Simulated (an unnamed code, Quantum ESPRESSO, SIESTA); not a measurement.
## SiTe2: programs and potentials compared

```xyz
3
Lattice="3.8005 0.0000 0.0000 -1.9002 3.2913 0.0000 0.0000 0.0000 7.0791" Properties=species:S:1:pos:R:3 pbc="T T T"
Te    1.9002    1.0971    1.6041
Te    0.0000    2.1942    5.4750
Si    0.0000    0.0000    0.0000
```

The cell comes from a database or a generator and needn't be the stable form of this composition.

Alike in all runs: task band structure; functional LDA; k mesh 8 × 8 × 4; occupations fermi-dirac, width 0.05 eV; no spin polarisation; no spin-orbit coupling. LDA stands for any of its common fits. Pressure is positive in compression and, in plane waves, holds the error of the finite cutoff.

| program and potentials | plane-wave cutoff (eV) | notes | pressure (GPa) |
| --- | --- | --- | --- |
| unnamed code, all-electron LAPW, scalar-relativistic | - | - | -2.53 |
| Quantum ESPRESSO, GBRV 1.5 LDA | 612 | 5.33 valence electrons an atom on average | ? |
| SIESTA, files PseudoDojo sr-lda-0.4.1-standard, DZP (energy shift 0.003 Ry; two zetas on semicore shells) | - | atomic basis; 12 valence electrons an atom on average | -1.51 |

Problem. Estimate from the other rows what the run with Quantum ESPRESSO, GBRV 1.5 LDA gave.

Solution. Pressure -2.38 GPa. The other rows, which needn't bracket it: pressure -2.53 to -1.51.

Wall time of the runs with 3 atoms in the input: LDA band structure in the unnamed code, 9.9 s on 2 threads of Arm Neoverse V2. Each time covers all that its run computed. The hosts were shared, so the times are rough. The unnamed code was a development build. The version of Quantum ESPRESSO was 7.5.
